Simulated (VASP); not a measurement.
# SiO₂: molecular dynamics with a thermostat

SiO₂, R32 (no. 155), 9 atoms in the cell. PBE, molecular dynamics; PAW potentials Si, O (PBE set).

Ensemble: Nose-Hoover chain; Target temperature (K): 1600.

## Input

INCAR:
```
SYSTEM = SiO2
  GGA = PE
  PREC = Normal
  ENCUT = 400
  EDIFF = 1E-6
  NELMIN = 4
  NELM = 60
  ALGO = Normal
  LREAL = Auto
  LASPH = .TRUE.
  ISMEAR = 0
  SIGMA = 0.05
  ISYM = 0
  LWAVE = .FALSE.
  LCHARG = .FALSE.
  IBRION = 0
  NSW = 60
  POTIM = 1.0
  TEBEG = 1600
  ISIF = 2
  RANDOM_SEED = 247959 0 0
  MDALGO = 4
  NHC_NCHAINS = 3
  NHC_PERIOD = 30
  KPAR = 2
```

KPOINTS:
```
k-points
0
Monkhorst-Pack
  2 2 2
```

POSCAR:
```
SiO2
1.0
    3.9755720963      2.2952976200      2.6165425814
   -3.9755720963      2.2952976200      2.6165425814
    0.0000000000     -4.5905952400      2.6165425814
Si O
3 6
Direct
    0.2843290800      0.5000000000      0.7156709200
    0.5000000000      0.7156709200      0.2843290800
    0.7156709200      0.2843290800      0.5000000000
    0.3335183350      0.6664816650      0.0000000000
    0.6664816650      0.0000000000      0.3335183350
    0.0000000000      0.3335183350      0.6664816650
    0.6905117700      0.5000000000      0.3094882300
    0.5000000000      0.3094882300      0.6905117700
    0.3094882300      0.6905117700      0.5000000000
```

Commands:
```
cat potpaw_PBE.64/Si/POTCAR potpaw_PBE.64/O/POTCAR > POTCAR
mpirun -np 2 vasp_std > vasp.out
```

## Result

- Mean temperature (K): 1068
- Standard error of the mean temperature (K): 199.6
- Relative fluctuation of the kinetic energy: 0.429
- Canonical value of that fluctuation: 0.289
- Rise of the mean potential energy above the start (meV/atom): 105.4
- Electronic steps per ionic step after the first: 5.1

Course of the run:

| Time (fs) | Temperature (K) | Potential energy less the first (meV/atom) |
|---|---|---|
| 1 | 1600 | 0.0 |
| 6 | 1123 | 55.4 |
| 10 | 677 | 108.0 |
| 15 | 625 | 117.0 |
| 19 | 580 | 126.6 |
| 24 | 541 | 138.4 |
| 28 | 783 | 119.5 |
| 33 | 716 | 142.5 |
| 37 | 1055 | 115.5 |
| 42 | 1949 | 34.1 |
| 46 | 1925 | 51.7 |
| 51 | 1364 | 125.8 |
| 55 | 1083 | 162.7 |
| 60 | 1099 | 166.7 |

REPORT:
```
MDALGO =   4
           NHC_NCHAINS =   3
            NHC_PERIOD =    30
            NHC_NRESPA =    1
                NHC_NS =  1
               SCALING =       0
                 CNEXP =     9.000   14.000
           RANDOM_SEED =            247959                0                0

   original number of atomic DOF:         24
   number of independent constraints:      0
   number of active DOF:                  24

========================================
         MD step No.       1
========================================

  Atomic velocities initialized by STEP_tb

  >Nose-Hoover_chains
                       xs       vs(fs^-1)
   nhc_s>  -0.54411136E-08  -0.21762187E-07
   nhc_s>  -0.13889371E-03  -0.55559414E-03
   nhc_s>  -0.13888889E-03  -0.55547839E-03

  >Energies
                    E_tot             E_pot             E_kin               EPS                ES
   e_b>   -0.69422704E+02   -0.71077177E+02    0.16544733E+01    0.38296833E-04   -0.38318162E-04

  >Temperature
               T_sim     T_inst
   tmprt>   1600.000   1599.937

           RANDOM_SEED =            247959               54                0

[... steps left out ...]

========================================
         MD step No.      60
========================================

  >Nose-Hoover_chains
                       xs       vs(fs^-1)
   nhc_s>  -0.48709758E+00  -0.52831739E-02
   nhc_s>   0.17134147E+01   0.31447057E-01
   nhc_s>   0.22879498E+00   0.65207024E-01

  >Energies
                    E_tot             E_pot             E_kin               EPS                ES
   e_b>   -0.69417796E+02   -0.69576888E+02    0.11364128E+01    0.36673413E+00   -0.13440546E+01

  >Temperature
               T_sim     T_inst
   tmprt>   1600.000   1098.954

           RANDOM_SEED =            247959               54                0
```

OSZICAR:
```
N       E                     dE             d eps       ncg     rms          rms(c)
DAV:   1     0.321841142890E+03    0.32184E+03   -0.21573E+04   232   0.121E+03
DAV:   2    -0.546320875024E+02   -0.37647E+03   -0.36566E+03   305   0.323E+02
DAV:   3    -0.802313165208E+02   -0.25599E+02   -0.25514E+02   272   0.971E+01
DAV:   4    -0.806107609301E+02   -0.37944E+00   -0.37898E+00   272   0.128E+01
DAV:   5    -0.806194777134E+02   -0.87168E-02   -0.87138E-02   272   0.187E+00    0.252E+01
DAV:   6    -0.711488888420E+02    0.94706E+01   -0.40767E+01   252   0.352E+01    0.118E+01
DAV:   7    -0.710975958819E+02    0.51293E-01   -0.10551E+00   296   0.553E+00    0.453E+00
DAV:   8    -0.710708136978E+02    0.26782E-01   -0.68476E-02   267   0.203E+00    0.155E+00
DAV:   9    -0.710743732057E+02   -0.35595E-02   -0.29498E-02   272   0.123E+00    0.355E-01
DAV:  10    -0.710772199132E+02   -0.28467E-02   -0.38882E-03   252   0.377E-01    0.974E-02
DAV:  11    -0.710771812143E+02    0.38699E-04   -0.10832E-03   272   0.208E-01    0.315E-02
DAV:  12    -0.710771807631E+02    0.45123E-06   -0.44683E-05   272   0.469E-02    0.228E-02
[... left out ...]
     59 T=  1083. E= -.69411616E+02 F= -.69571200E+02 E0= -.69571200E+02  EK= 0.11252E+01 SP= -.13E+01 SK= 0.37E+00
[... last step whole ...]
       N       E                     dE             d eps       ncg     rms          rms(c)
DAV:   1    -0.695767536852E+02   -0.55537E-02   -0.13177E-03   336   0.297E+00    0.208E-02
DAV:   2    -0.695768912720E+02   -0.13759E-03   -0.14363E-03   242   0.269E-01    0.160E-02
DAV:   3    -0.695768897355E+02    0.15365E-05   -0.11552E-05   280   0.237E-02    0.114E-02
DAV:   4    -0.695768878625E+02    0.18730E-05   -0.56064E-06   272   0.196E-02    0.495E-03
DAV:   5    -0.695768878156E+02    0.46875E-07   -0.10443E-06   166   0.711E-03
     60 T=  1099. E= -.69411723E+02 F= -.69576888E+02 E0= -.69576888E+02  EK= 0.11425E+01 SP= -.13E+01 SK= 0.37E+00
```

Limits: 60 fs of 9 atoms are too short for converged averages; the cell is only 5.2 Å across, so each atom moves in step with near copies of itself.

VASP 6.6.1 took 136 s on 2 cores (AMD EPYC 7R13 (Zen 3)), a shared host.
